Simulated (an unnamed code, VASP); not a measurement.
**Si24O47 (V_O): VASP beside the unnamed code**

One calculation is typed for both programs; each brings its own data sets. How far apart do they land? Of the first pair: The structure shown is the start of the unnamed-code relaxation below; VASP solves that cell, so the two are compared at the walk's first step.

Calculated with the unnamed code; plane waves, with VASP 6.6.1 beside it; HSE06.

## 1. The structure

The cell holds 71 atoms: 24 Si and 47 O. Its edges and angles: a = 9.896 Å, b = 9.896 Å, c = 10.882 Å, α = 90.0°, β = 90.0°, γ = 120.0°. It derives from SiO2 (SiO2 (P3_221)). Nearest the centre at fractional (0.294, 0.427, 0.441): Si5 at 2.25 Å, O27 at 2.56 Å, O32 at 2.69 Å, O34 at 2.84 Å, O41 at 2.91 Å, O25 at 2.96 Å, Si9 at 3.00 Å, O39 at 3.01 Å. The cell carries charge +2.

Coordinates:

```
Si O
1.0
     9.89647    0.00000    0.00000
    -4.94824    8.57060    0.00000
     0.00000    0.00000   10.88248
Si O
24 47
Direct
  0.01049 0.24606 0.16138
  0.27441 0.26790 0.00109
  0.24348 0.00919 0.32741
  0.98690 0.23385 0.67278
  0.24460 0.19815 0.52308
  0.22121 0.98824 0.84546
  0.00297 0.73000 0.17231
  0.27590 0.76201 0.00277
  0.19569 0.58140 0.25155
  0.99140 0.73192 0.66736
  0.25885 0.77590 0.49941
  0.23525 0.49487 0.83335
  0.51399 0.24192 0.16427
  0.76703 0.25530 0.99524
  0.74815 0.01526 0.33544
  0.49883 0.21315 0.68335
  0.75941 0.26498 0.50609
  0.72839 0.98737 0.83357
  0.52003 0.75641 0.15915
  0.76964 0.75590 0.99779
  0.73677 0.50339 0.33922
  0.49053 0.73137 0.66046
  0.76138 0.76893 0.49908
  0.73536 0.49084 0.83399
  0.06840 0.40041 0.24963
  0.15600 0.22664 0.11695
  0.20669 0.14404 0.38465
  0.43770 0.28978 0.05280
  0.38158 0.08074 0.22892
  0.06877 0.35905 0.78149
  0.30642 0.42795 0.93477
  0.12108 0.20508 0.60592
  0.19948 0.12815 0.89938
  0.41406 0.26365 0.57360
  0.36289 0.05389 0.74479
  0.08513 0.87688 0.26374
  0.28681 0.94568 0.45123
  0.15317 0.68721 0.13522
  0.19625 0.66235 0.37847
  0.45024 0.81636 0.04823
  0.36275 0.60450 0.21297
  0.06373 0.86055 0.77737
  0.25948 0.90812 0.96197
  0.12691 0.70775 0.60499
  0.20614 0.62493 0.90294
  0.41845 0.79283 0.55306
  0.35182 0.56930 0.71724
  0.58095 0.37710 0.26851
  0.77608 0.42663 0.45549
  0.64861 0.21097 0.11108
  0.71087 0.14416 0.39242
  0.93111 0.27494 0.04214
  0.89229 0.09384 0.23911
  0.57014 0.35350 0.78063
  0.80213 0.42000 0.93607
  0.62741 0.18752 0.61373
  0.69313 0.11679 0.89358
  0.92442 0.30082 0.56560
  0.85826 0.06668 0.72509
  0.59194 0.88639 0.26527
  0.79472 0.93536 0.44514
  0.64399 0.70864 0.10947
  0.71374 0.64538 0.38627
  0.93148 0.77088 0.05500
  0.88393 0.57203 0.24206
  0.56627 0.85529 0.77239
  0.79672 0.91684 0.93646
  0.61998 0.69868 0.59813
  0.70273 0.62059 0.89510
  0.92225 0.79878 0.56341
  0.85952 0.56623 0.72224
```

## 2. The unnamed code: relaxation, HSE06

The unnamed code runs on its PAW soft_1 files.

The two programs are compared at the cell with which this relaxation starts, whose forces are those of its first step.

Input file input.yaml:

```yaml
crystal:
  checkpoint: "../qp2.relax.run"
  host: checkpoint
total_charge: 2
basis:
  ecutwfc: 420
  xc_grid: 2
hamiltonian:
  xc: hse06
  pseudopotentials: { kind: paw, paw: { folder: soft_1 } }
kpoints:
  mp_grid: { grid: [1, 1, 1] }
scf:
  occupations: { method: fixed }
  max_iter: 80
output:
  forces: true
  charged_corrections:
    epsilon: [2.49, 2.49, 2.52]
    static_epsilon: [4.63, 4.63, 4.85]
    defect_position: [0.293754, 0.427321, 0.440657]
relax:
  f_tol: 0.03
  max_steps: 40
  escape_saddle: false
checkpoint:
  read: "../qp2.relax.run"
  write: "../qp2.hrelax.run"
  compress: false
  write_wavefunctions: true
  write_every: 100000
```

Launch:

```console
> dft run input.yaml --threads 8 --pin off --max-ram 18841MiB --backend cpu --events-out ev --progress --plain --runs-dir out
```

Numbers of over 12 decimals in the logs are rounded to 6 here.

Log:

```text
Warning: checkpoint.read: hamiltonian.xc differs: saved pbesol, current hse06; the SCF iterates under this deck's functional from the saved state
crystal.checkpoint: the structure is that of <dir>, a `relax` run, at its step 13: its result, under pbesol at a charge of 2 e; 71 atoms read, 0 with a starting moment; this deck's functional is hse06; crystal.structure_sha256 for this input is
exact exchange: scf.exx.singularity resolves to wigner_seitz, which cuts the screened interaction at the faces of the exchange supercell's Wigner-Seitz cell, so that each pair interacts once, at the shortest of its separations (the periodic images that this leaves out come, for a point-like exchange hole, to about 0.009 eV on a filled level). The cut falls within the interaction's reach, and what an exchange supercel [...]
Engine: dft, x86_64-unknown-linux-gnu
Pseudopotentials: kind: paw
Pseudopotential: Si, paw, valence charge 4, recommended cutoff 420 eV (normal), soft_1/Si.paw
Pseudopotential: O, paw, valence charge 6, recommended cutoff 420 eV (normal), soft_1/O.paw
Functional definition: HSE06
  parameter a = 0.25
  parameter omega = 0.11/bohr
  exchange = pbe_x - a*pbe_x_sr(omega) + a*exact_x_sr(omega)
  correlation = pbe_c
davidson cushion auto → on  (no smearing: the cushion is to keep the highest requested band from converging to the state above it; pin scf.eigensolver.cushion to override)
Crystal: 71 atoms, lattice volume = 923.038 Å³
Basis set: ecut = 420 eV, 18049 PW (Γ), exchange–correlation on 144×144×150 points (8 copies of the dense FFT grid, shifted against one another)
Bands: 259, of which v1, the nominal top of the filled ones, is band 188 counted from 1 (187 counted from 0)
Symmetry: 1 space group operations
Space group: P1 (ITA 1), of the structure as read, at distance tolerance 9.7e-5 Å
k-points: 1
Non-local potential: Si, projectors of the file, l = 0: 2, l = 1: 2, l = 2: 1
Non-local potential: O, projectors of the file, l = 0: 2, l = 1: 2, l = 2: 1
PAW form: soft (Blöchl's): semilocal exchange-correlation on the pseudo side does not see the compensation charge
PAW frozen core: Si, regenerated for the run's functional, and the local potential with it (the file was generated under x = pbe(κ = 0.804, μ = 0.219515), c = pbe(β = 0.066725))
PAW frozen core: O, regenerated for the run's functional, and the local potential with it (the file was generated under x = pbe(κ = 0.804, μ = 0.219515), c = pbe(β = 0.066725))
PAW one-centre angular grid: Si, 110 points (default); XC on 64 Gauss nodes
PAW one-centre angular grid: O, 110 points (default); XC on 96 Gauss nodes
Initial density: read from a saved state, or passed on in memory by an earlier SCF of this step, an earlier step, the calling program or the single point that the run made first
Initial wavefunctions: pseudopotential atomic-orbital guess
Functional: x = pbe(κ = 0.804, μ = 0.219515), c = pbe(β = 0.066725), warm-up for x = pbe(κ = 0.804, μ = 0.219515) + 0.25 (exact − pbe) at short range (hse, ω = 0.207870 Å⁻¹), c = pbe(β = 0.066725); HSE06 as pw.x's `hse` composes it (authors' and Libxc's form: `xc: wpbeh`)
iter 1 solved again at ethr=2.55e-4 eV; its pass at ethr=1.00e-1 eV (dr2=9.58e-1 eV) is discarded
SCF iter   1: F=—  HF=-42016.505557 eV  |F-HF|=—  |Δ(HF+E_count)|=         —  Δρ=1.18e-2  dr2=9.55e-1  ethr=2.55e-4  ⟨swp⟩=8.0  Hψ=1988  notcnv=0
preconditioner: auto → none  [insulator: Δε(μ)=4.749 eV  Ē_g=16.725 eV  n_scr=212 (ndim 8)  ℏωp=23.7 eV  f_vac=0.131]
SCF iter   2: F=—  HF=-42016.269328 eV  |F-HF|=—  |Δ(HF+E_count)|=   2.36e-1  Δρ=4.74e-3  dr2=1.28e-1  ethr=2.54e-4  ⟨swp⟩=4.0  Hψ=781  notcnv=0
iter 3 solved again at ethr=2.91e-7 eV; its pass at ethr=3.41e-5 eV (dr2=1.09e-3 eV) is discarded
SCF iter   3: F=—  HF=-42016.230003 eV  |F-HF|=—  |Δ(HF+E_count)|=   3.93e-2  Δρ=4.97e-4  dr2=9.90e-4  ethr=2.91e-7  ⟨swp⟩=5.0  Hψ=1543  notcnv=0
[...]
no potential alignment in this run, which stands beside a crystal: run the host's input off dft write-host-input, and read the two finished runs by dft place-levels (neither reads a slab, a wire or a sheet, whose cell leaves a vacuum)
--- Band table (eV) ---
  k-point 0: bands = [... 184 lower, 0.9326, 0.9802, 0.9848, 1.0151, 7.5243, 8.3544, 8.9034, 10.2216, ... 43 higher]
  guard bands above this table: 24 of the run's 259 bands. The solve was not asked for them (output.publish_guard_bands: true or output.eigenvalues: true publishes all)
--- Relaxed structure (6 steps of the walk, 6 accepted, 0 SCFs on fresh bases) ---
  F+E_penalty+E_count = -42024.29296837 eV   max|allowed force component| = 1.795e-2 eV/Å
  atoms:
    - { symbol: Si, position: [0.011408, 0.245796, 0.162404] }
    - { symbol: Si, position: [0.271981, 0.264752, 0.000860666] }
    - { symbol: Si, position: [0.247713, 0.010014, 0.328123] }
    - { symbol: O, position: [0.072875, 0.401821, 0.247503] }
    - { symbol: O, position: [0.154608, 0.225628, 0.115902] }
    - { symbol: O, position: [0.209117, 0.141594, 0.387068] }
    - { symbol: O, position: [0.433902, 0.285802, 0.052113] }
    - { symbol: O, position: [0.386860, 0.086876, 0.232253] }
    - { symbol: Si, position: [-0.015410, 0.239575, 0.672642] }
    - { symbol: Si, position: [0.240027, 0.203251, 0.522269] }
    - { symbol: Si, position: [0.220678, -0.013205, 0.846500] }
    - { symbol: O, position: [0.071911, 0.363334, 0.779892] }
    - { symbol: O, position: [0.303675, 0.422971, 0.933720] }
    - { symbol: O, position: [0.113662, 0.214962, 0.595000] }
    - { symbol: O, position: [0.197203, 0.124346, 0.901087] }
    - { symbol: O, position: [0.401931, 0.260988, 0.581708] }
    - { symbol: O, position: [0.365826, 0.055953, 0.750781] }
    - { symbol: Si, position: [0.00556412, 0.731447, 0.173810] }
    - { symbol: Si, position: [0.274968, 0.760869, 0.00436713] }
    - { symbol: Si, position: [0.197859, 0.581803, 0.251864] }
    - { symbol: O, position: [0.091970, 0.880139, 0.261419] }
    - { symbol: O, position: [0.289971, 0.941938, 0.447877] }
    - { symbol: O, position: [0.153830, 0.686645, 0.136479] }
    - { symbol: O, position: [0.197012, 0.658815, 0.379325] }
    - { symbol: O, position: [0.448384, 0.817235, 0.050290] }
    - { symbol: O, position: [0.365790, 0.609014, 0.214369] }
    - { symbol: Si, position: [-0.00851585, 0.732773, 0.666411] }
    - { symbol: Si, position: [0.258402, 0.773531, 0.498627] }
    - { symbol: Si, position: [0.236829, 0.495069, 0.834559] }
    - { symbol: O, position: [0.067257, 0.863133, 0.773689] }
    - { symbol: O, position: [0.254669, 0.902917, 0.961536] }
    - { symbol: O, position: [0.124671, 0.708770, 0.601570] }
    - { symbol: O, position: [0.208900, 0.623319, 0.906465] }
    - { symbol: O, position: [0.414720, 0.788536, 0.555371] }
    - { symbol: O, position: [0.355733, 0.571724, 0.721357] }
    - { symbol: Si, position: [0.514819, 0.243952, 0.162493] }
    - { symbol: Si, position: [0.766804, 0.252108, -0.00492506] }
    - { symbol: Si, position: [0.750259, 0.015835, 0.336024] }
    - { symbol: O, position: [0.585225, 0.383846, 0.261423] }
[...]
- { symbol: Si, position: [0.494792, 0.212651, 0.684206] }
    - { symbol: Si, position: [0.752652, 0.263685, 0.505705] }
    - { symbol: Si, position: [0.732166, -0.013589, 0.832696] }
[...]
- { symbol: Si, position: [0.521408, 0.759241, 0.158947] }
    - { symbol: Si, position: [0.770379, 0.753827, -0.00185463] }
    - { symbol: Si, position: [0.736627, 0.505041, 0.337421] }
[...]
- { symbol: O, position: [0.930015, 0.768993, 0.058432] }
    - { symbol: O, position: [0.888070, 0.576710, 0.245972] }
    - { symbol: Si, position: [0.491185, 0.730787, 0.660535] }
    - { symbol: Si, position: [0.759577, 0.767394, 0.498587] }
    - { symbol: Si, position: [0.737643, 0.489313, 0.833865] }
    - { symbol: O, position: [0.572445, 0.857238, 0.768822] }
    - { symbol: O, position: [0.799105, 0.911730, 0.931838] }
    - { symbol: O, position: [0.617223, 0.696787, 0.595371] }
    - { symbol: O, position: [0.704624, 0.615121, 0.899798] }
    - { symbol: O, position: [0.918162, 0.796289, 0.564465] }
    - { symbol: O, position: [0.862540, 0.569736, 0.724501] }
```

Elapsed: 3.1 min, on 8 threads of Intel Xeon 6975P-C (Granite Rapids), shared host; peak memory 2.3 GiB.

In the SCF lines HF is the Harris–Foulkes energy and dr2 the Hartree energy of the density residual, in eV; the loop may stop once dr2 is under the threshold and the program's other checks hold. Hψ counts applications of the Hamiltonian.

## 3. VASP: single point, HSE06, start cell, pair 1

The same cell, functional and mesh now go to VASP, with its own data sets.

Lines of VASP's logs that name or quote its potential files are left out.

The run reads the wave functions of an earlier VASP run, which isn't shown here.

Input file INCAR:

```
SYSTEM = Si24O47
PREC = Accurate
ENCUT = 520
EDIFF = 1E-06
NELM = 100
ISMEAR = 0
SIGMA = 0.01
LREAL = Auto
ALGO = Normal
LHFCALC = .TRUE.
AEXX = 0.25
GGA = PE
HFSCREEN = 0.208
LASPH = .TRUE.
NELECT = 376
NBANDS = 237
PRECFOCK = Fast
LORBIT = 11
LWAVE = .FALSE.
LCHARG = .FALSE.
ISIF = 2
```

Input file POSCAR:

```
Si24O47
1.0
    9.8964740142      0.0000000000      0.0000000000
   -4.9482370071      8.5705979042      0.0000000000
    0.0000000000      0.0000000000     10.8824821690
Si O
24 47
Direct
    0.0104868978      0.2460573957      0.1613759593
    0.2744120295      0.2679013793      0.0010891817
    0.2434820799      0.0091917741      0.3274135390
    0.9868964230      0.2338450622      0.6727773027
    0.2445987024      0.1981462693      0.5230826857
    0.2212087577      0.9882428273      0.8454558305
    0.0029686289      0.7299957447      0.1723127105
    0.2759034335      0.7620065803      0.0027736319
    0.1956922573      0.5814024944      0.2515462886
    0.9913980258      0.7319232649      0.6673637399
    0.2588518459      0.7758998934      0.4994127181
    0.2352485781      0.4948696751      0.8333538120
    0.5139924239      0.2419210449      0.1642661088
    0.7670308375      0.2552957243      0.9952430889
    0.7481484863      0.0152571619      0.3354439680
    0.4988282436      0.2131500066      0.6833455718
    0.7594128424      0.2649756791      0.5060873902
    0.7283871304      0.9873733430      0.8335701230
    0.5200290246      0.7564051041      0.1591544992
    0.7696398995      0.7559005885      0.9977905776
    0.7367749467      0.5033948679      0.3392228852
    0.4905332350      0.7313698612      0.6604615462
    0.7613757466      0.7689335183      0.4990831058
    0.7353559269      0.4908351841      0.8339898802
    0.0684040622      0.4004115043      0.2496294465
    0.1560020085      0.2266370470      0.1169463896
    0.2066930973      0.1440381422      0.3846540647
    0.4376983291      0.2897844500      0.0528009135
    0.3815822968      0.0807447751      0.2289225897
    0.0687671072      0.3590484625      0.7814922982
    0.3064197048      0.4279466895      0.9347735969
    0.1210795821      0.2050809080      0.6059173723
    0.1994836878      0.1281539529      0.8993847036
    0.4140617052      0.2636474170      0.5735992858
    0.3628870221      0.0538858555      0.7447855070
    0.0851255684      0.8768797794      0.2637357871
    0.2868091711      0.9456750965      0.4512348308
    0.1531689697      0.6872093483      0.1352225510
    0.1962503137      0.6623486557      0.3784679760
    0.4502380929      0.8163599644      0.0482330218
    0.3627526135      0.6044958657      0.2129663953
    0.0637311221      0.8605538473      0.7773661255
    0.2594751592      0.9081220572      0.9619667496
    0.1269127891      0.7077480554      0.6049930427
    0.2061417713      0.6249342298      0.9029441857
    0.4184547777      0.7928332511      0.5530617837
    0.3518159351      0.5693001882      0.7172429854
    0.5809509412      0.3770969116      0.2685108925
    0.7760756086      0.4266297452      0.4554882722
    0.6486080012      0.2109695286      0.1110759458
    0.7108749392      0.1441633377      0.3924151617
    0.9311057380      0.2749370611      0.0421394672
    0.8922920096      0.0938386107      0.2391069390
    0.5701413213      0.3535010082      0.7806323841
    0.8021311980      0.4200016195      0.9360694409
    0.6274059825      0.1875235565      0.6137265282
    0.6931312874      0.1167948854      0.8935803293
    0.9244177756      0.3008169359      0.5656044186
    0.8582576661      0.0666844958      0.7250922976
    0.5919375259      0.8863925347      0.2652687094
    0.7947218364      0.9353573799      0.4451378762
    0.6439872471      0.7086447256      0.1094673055
    0.7137384485      0.6453815780      0.3862702401
    0.9314752241      0.7708825071      0.0549957253
    0.8839324273      0.5720312696      0.2420585634
    0.5662745762      0.8552920207      0.7723932711
    0.7967203880      0.9168369684      0.9364616309
    0.6199829493      0.6986793765      0.5981253081
    0.7027323466      0.6205940425      0.8951047058
    0.9222486542      0.7987810275      0.5634074933
    0.8595232963      0.5662263070      0.7222384450
```

Input file KPOINTS:

```
Automatic mesh
0
Gamma
1 1 1
0 0 0
```

The projector-augmented-wave data sets are Si and O (PBE family, release 64).

Launch:

```console
> export OMP_NUM_THREADS=3
> mpirun -np 1 vasp_gam
```

Log:

```text
[banner, memory and clock lines left out]
running    1 mpi-ranks, on    1 nodes
[...]
Offloading initialized ...    1 GPUs detected
[...]
LDA part: xc-table for (Slater+PW92), standard interpolation
 found WAVECAR, reading the header
 POSCAR, INCAR and KPOINTS ok, starting setup
[...]
reading WAVECAR
 the WAVECAR file was read successfully
 initial charge from wavefunction
 entering main loop
       N       E                     dE             d eps       ncg     rms          rms(c)
DAV:   1    -0.692494061756E+03   -0.69249E+03   -0.11380E+01   540   0.879E+00    0.154E+01
DAV:   2    -0.692582186852E+03   -0.88125E-01   -0.48464E-01   572   0.150E+00    0.111E+01
DAV:   3    -0.692543827681E+03    0.38359E-01   -0.42821E-02   572   0.437E-01    0.670E+00
DAV:   4    -0.692535524695E+03    0.83030E-02   -0.14663E-02   556   0.243E-01    0.382E+00
[...]
DAV:  10    -0.692531771212E+03    0.68530E-05   -0.75121E-06   564   0.100E-02    0.128E-01
DAV:  11    -0.692531769468E+03    0.17440E-05   -0.21903E-06   388   0.643E-03    0.741E-02
DAV:  12    -0.692531769065E+03    0.40278E-06   -0.14183E-06   380   0.492E-03
   1 F= -.69253177E+03 E0= -.69253177E+03  d E =-.913049E-66
```

Parts of OUTCAR (step 3):

```text
  Total      -35.2447569    -30.3275816    -32.6609188      1.4533018      2.0214806     -1.3042675
  in kB      -61.1766270    -52.6415646    -56.6916905      2.5225909      3.5088160     -2.2639023
  external PRESSURE =     -56.8366274 kB  Pullay stress =       0.0000000 kB

 POSITION                                       TOTAL-FORCE (eV/Angst)
 -----------------------------------------------------------------------------------
     -1.11377      2.10886      1.75617         0.046502     -0.068953      0.043658
      1.39007      2.29607      0.01185         0.036775      0.046866      0.012534
      2.36413      0.07878      3.56307        -0.050428      0.011917     -0.067191
      8.60967      2.00419      7.32149         0.090572     -0.004386     -0.040035
      1.44019      1.69823      5.69244        -0.163808      0.239946     -0.002965
     -2.70087      8.46983      9.20066        -0.051399     -0.027779      0.046073
     -3.58281      6.25650      1.87519        -0.110029      0.031561      0.047661
     -1.04012      6.53085      0.03018        -0.032020      0.117041     -0.125959
     -0.94025      4.98297      2.73745         0.065029     -0.149408      0.197640
      6.18962      6.27302      7.26257         0.012684     -0.051541      0.015893
     -1.27762      6.64993      5.43485         0.039313     -0.039228      0.010942
     -0.12060      4.24133      9.06896        -0.048680     -0.038219     -0.033886
      3.88963      2.07341      1.78762        -0.003344     -0.030087      0.021417
      6.32764      2.18804     10.83072         0.038551      0.011019      0.009275
[...]
-----------------------------------------------------------------------------------
    total drift:                               -0.016639     -0.002747     -0.045484

  FREE ENERGIE OF THE ION-ELECTRON SYSTEM (eV)
  ---------------------------------------------------
  free  energy   TOTEN  =      -692.5317690649 eV

  energy  without entropy=     -692.5317690649  energy(sigma->0) =     -692.53176906

[... 3 further parts left out ...]
[key lines of the parts left out:]
E-fermi :  -0.2343
```

The cell is charged against a uniform background. The k-mesh is coarse for exact exchange; levels may shift by about 0.1 eV on a finer one.

## 4. Differences

Known differences besides the potentials themselves: exact exchange at q = 0 is treated differently, which shows on coarse meshes; VASP keeps PBE cores, the unnamed code makes them for the functional; fixed occupations in the unnamed code, narrow Gaussian smearing in VASP; the cutoff is 420 eV in the unnamed code and 520 eV in VASP (PREC = Accurate, projectors in real space); VASP takes a coarser grid for exact exchange (PRECFOCK = Fast). Total energies have different zeros and are not compared.

Forces on 9 of the 71 atoms, those with the largest forces and the largest differences (eV/Å; atoms numbered as in POSCAR):

| atom | unnamed code x, y, z | VASP x, y, z |
| --- | --- | --- |
| Si4 | 0.033, 0.003, -0.016 | 0.091, -0.004, -0.040 |
| Si5 | -0.120, 0.213, -0.018 | -0.164, 0.240, -0.003 |
| O25 | 0.128, 0.164, -0.226 | 0.133, 0.138, -0.262 |
| O27 | 0.293, -0.092, 0.436 | 0.315, -0.116, 0.400 |
| O34 | -0.287, -0.312, 0.039 | -0.248, -0.331, 0.072 |
| O37 | -0.071, -0.195, -0.222 | -0.075, -0.210, -0.220 |
| O40 | -0.173, -0.282, 0.166 | -0.162, -0.302, 0.185 |
| O41 | -0.246, 0.248, -0.014 | -0.243, 0.270, -0.025 |
| O62 | -0.134, 0.216, -0.165 | -0.135, 0.236, -0.178 |

The forces differ by 17 meV/Å r.m.s., which is 12.1 % of the r.m.s. force of 0.142 eV/Å (both taken over all components). The cell carries a charge of +2 e against a uniform background, so its pressure also hangs on how the neutralising background is counted, and in a defect's cell a gap may be the spacing between its levels.

## 5. The unnamed code: relaxation, HSE06

This run makes the geometry at which the two programs are then compared.

The structure compared here is the end of the unnamed-code relaxation.

This is the run of step 2 again, met here at its other cell.

(Part 1 of 2 ends here.)

[Lines on the potential files, build, host, timing and source positions are cut from VASP's logs without a mark.]

[Logs are printed without paths, hosts, clocks, repeated set-up lines and the standing remarks that a program may print on its own settings, such as how far it seeks lower states.]

[Hosts, paths, dates, database ids (printed as entryN), source tags and the programs' standing remarks are cut or masked in the printed files.]

[VASP runs that did not converge can be left out without a line of their own.]
